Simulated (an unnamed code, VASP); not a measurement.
# GeSe in VASP and in the unnamed code

```
Se Ge
1.0
    10.79000    0.00000    0.00000
     0.00000    3.82000    0.00000
     0.00000    0.00000    4.38000
Se Ge
4 4
Direct
  0.14800 0.25000 0.50300
  0.64800 0.25000 0.99700
  0.35200 0.75000 0.00300
  0.85200 0.75000 0.49700
  0.87900 0.25000 0.10600
  0.37900 0.25000 0.39400
  0.62100 0.75000 0.60600
  0.12100 0.75000 0.89400
```

Alike in both runs: task single point; functional PBE; k mesh 3 × 7 × 6; occupations gaussian, width 0.015 eV; no spin polarisation.

|  | VASP | unnamed code |
| --- | --- | --- |
| version | VASP 6.6.1 | unnamed code |
| potentials or method | VASP PAW PBE potentials, release 64 (Se, Ge_d) | unnamed-code PAW |
| plane-wave cutoff (eV) | 520 | 420 |
| valence electrons in the cell | 80 | 120 |

VASP gave:

* gap on the k mesh at the Fermi level (eV): 0.63
* least direct gap on the mesh (eV): 0.73
* pressure (GPa): 3.3
* largest component of the traceless stress (GPa): 0.64
* rms of the force components (eV/Å): 0.139

Problem. Estimate the unnamed code's values.

Solution. gap on the k mesh at the Fermi level (eV): 0.64; least direct gap on the mesh (eV): 0.74; pressure (GPa): 3.2; largest component of the traceless stress (GPa): 0.63; rms of the force components (eV/Å): 0.131.

Atom by atom the forces differ by 0.011 eV/Å (rms over components). The two sets of potentials don't hold the same shells in valence.

Caveats: an odd mesh through Γ misses points on the zone boundary, where band edges often lie (VASP); odd divisions of the mesh miss points on the zone boundary, where band edges often lie, so the gap on the mesh can be too wide (unnamed code).

Cost of the runs:

- unnamed code: 11 s of wall time on 4 threads of an Intel Xeon at 2.7 GHz, started by `dft run input.yaml --threads 4 --pin off --max-ram 11264MiB --backend cpu --events-out ev --progress --plain --runs-dir out`.

Each time is that of a single run on a shared host, so it is rough. A time includes anything else that the run computed. The unnamed code was a development build.
